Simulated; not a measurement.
# MgAu under changes of volume

One of the cells (17.307 Å³/atom); the others are scaled copies at fixed shape and fractional positions:

```xyz
2
Lattice="3.2590 0.0000 0.0000 0.0000 3.2590 0.0000 0.0000 0.0000 3.2590" Properties=species:S:1:pos:R:3 pbc="T T T"
Au    0.0000    0.0000    0.0000
Mg    1.6295    1.6295    1.6295
```

```yaml
Program: an electronic-structure code
Functional: PBEsol
Potentials_or_basis: all-electron LAPW, scalar-relativistic
Cutoff: 224 eV (chosen from the basis error)
Basis_error_allowed: 0.0005 eV/atom
k_mesh: 8 × 8 × 8
Occupations: fermi-dirac, width 0.05 eV
Spin: no spin polarisation
```

| volume (Å³/atom) | energy over the lowest point (meV/atom) | pressure (GPa) |
| --- | --- | --- |
| 16.269 | 21.54 | 6.9 |
| 16.615 | 9.45 | 4.4 |
| 16.961 | 2.47 | 2.2 |
| 17.307 | 0.00 | 0.2 |
| 17.653 | 1.51 | -1.5 |
| 17.999 | 6.55 | -3.1 |
| 18.345 | ? | ? |

Problem. What does the run at 18.345 Å³/atom give?

Solution. Energy over the lowest point 14.71 meV/atom; pressure -4.4 GPa.

Worked out: A Birch-Murnaghan fit of order 3 (a polynomial in V^(-2/3)) to the other rows has its minimum at 17.34 Å³/atom with B0 = V·E''(V) = 91 GPa and B' = 5.2. It gives 14.70 meV/atom at 18.345 Å³/atom, against the run's 14.71, and -dE/dV = -4.4 GPa, against -4.4.

Energies are extrapolated to zero smearing.

The runs don't all hold the same shells in valence.

Time and hardware: 7 timed runs behind this (PBEsol single point; inputs of 2 atoms) needed 9.4 to 13 s of wall time each (median 10 s), on one thread of AMD EPYC 7R43 (Zen 3). Launch command: `dft run input.yaml --threads 1 --pin off --max-ram 3072MiB --backend cpu --events-out ev --progress --plain --runs-dir out`. The hosts were shared with other jobs. The program was a development build.
